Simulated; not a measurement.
Runs of the program on Bi2Pd (Urvantsevite). Symmetry: I4/mmm, No. 139, tetragonal system. Conventional cell: a = 3.362 Å, b = 3.362 Å, c = 12.983 Å, α = 90.00°, β = 90.00°, γ = 90.00°. Bi (site symmetry 4mm) has 4 Pd at 2.97 Å and 4 Bi at 3.36 Å as nearest neighbours. Pd (site symmetry 4/mmm) is surrounded by 8 Bi at 2.97 Å and 4 Pd at 3.36 Å.

```csv
level,gap on the mesh (eV),pressure (GPa),relaxed volume (Å³/atom)
PBEsol+D3(BJ),none,0.0,22.79
PBEsol+D3(BJ)-ATM,none,0.0,22.97
PBEsol,none,0.0,(a)
PBEsol+D4,none,0.0,23.39
```

Alike in all rows: task relaxation of cell and atoms; potentials or basis built-in PAW; no spin polarisation; cell relaxed; k mesh 11 × 11 × 11; cutoff (eV) 420; smearing fermi-dirac 0.05 eV.

Problem. Estimate the missing entries.

Solution. (a) 24.11.

Caveats: the plane-wave basis is chosen anew once the cell has moved, so the energies of steps on either side of that aren't comparable; spin-orbit coupling is left out, which moves the levels of the heavy elements; the PAW data sets come from PBE, with cores solved anew for the run's functional, which leaves a small shift of forces and pressure; pairwise dispersion overbinds metals, which lowers pressure and volume (some runs).

A k mesh can miss the band edges, and the runs leave out spin-orbit coupling on Bi, Pd.

A gap of «none» marks a metal or a gap under the smearing width.

Timing: 4 timed runs behind this (inputs of 3 atoms) took 32 to 66 s of wall time each, on 2 threads of Arm Neoverse V2. Of these: PBEsol cell relaxation, 32 s; PBEsol+D4 cell relaxation, 47 s; PBEsol+D3(BJ) cell relaxation, 51 s. This isn't a like-for-like benchmark. The hosts were shared, and the program was a development build.
